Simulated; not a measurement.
MnI2: the effect of functional

MnI2:

```
CELL_PARAMETERS angstrom
4.07508 0.00000 0.00000
-2.03754 3.52912 0.00000
0.00000 0.00000 6.68078
ATOMIC_POSITIONS crystal
I 0.66667 0.33333 0.75000
I 0.33333 0.66667 0.25000
Mn 0.00000 0.00000 0.00000
```

The cell isn't the ideal one: volume scaled by 0.94.

Alike in all runs:

```yaml
Program: an electronic-structure code
Task: single point
Potentials_or_basis: all-electron LAPW, scalar-relativistic
Basis_error_allowed: 0.002 eV/atom
k_mesh: 7 × 7 × 4
Occupations: fermi-dirac, width 0.05 eV
Spin: collinear spin, ferromagnetic start
Starting_moments: "[0.0, 0.0, 4.0] μB"
```

Problem. One run gave: gap on the mesh 1.91 eV; pressure 1.7 GPa; largest force 0.06 eV/Å. Which functional did it use?
A. r2SCAN
B. PBEsol
C. LDA

Solution. A.

```tsv
functional	cutoff	gap on the mesh (eV)	pressure (GPa)	largest force (eV/Å)
LDA	201 eV (chosen from the basis error)	0.67	-2.3	0.40
PBEsol	200 eV (chosen from the basis error)	0.89	-0.6	0.26
r2SCAN	200 eV (chosen from the basis error)	1.91	1.7	0.06
```

Caveats: spin-orbit coupling is left out, which moves the levels of the heavy elements; an odd mesh through Γ misses points on the zone boundary, where band edges often lie; the cell's inner coordinates are idealised or old, which leaves forces on the atoms; this functional lacks dispersion, which binds the layers, so the pressure and a relaxed spacing across them are unreliable (some runs).

Wall-clock times with 3 atoms in the input: LDA single point, 13 s; PBEsol single point, 17 s; r2SCAN single point, 23 s. They ran on 4 threads of Intel Xeon Platinum 8259CL (Skylake/Cascade Lake). Launch command: `dft run input.yaml --threads 4 --pin off --max-ram 12288MiB --backend cpu --events-out ev --progress --plain --runs-dir out`. Each time covers all that its run computed. The hosts were shared, so the times are rough. The program was a development build.
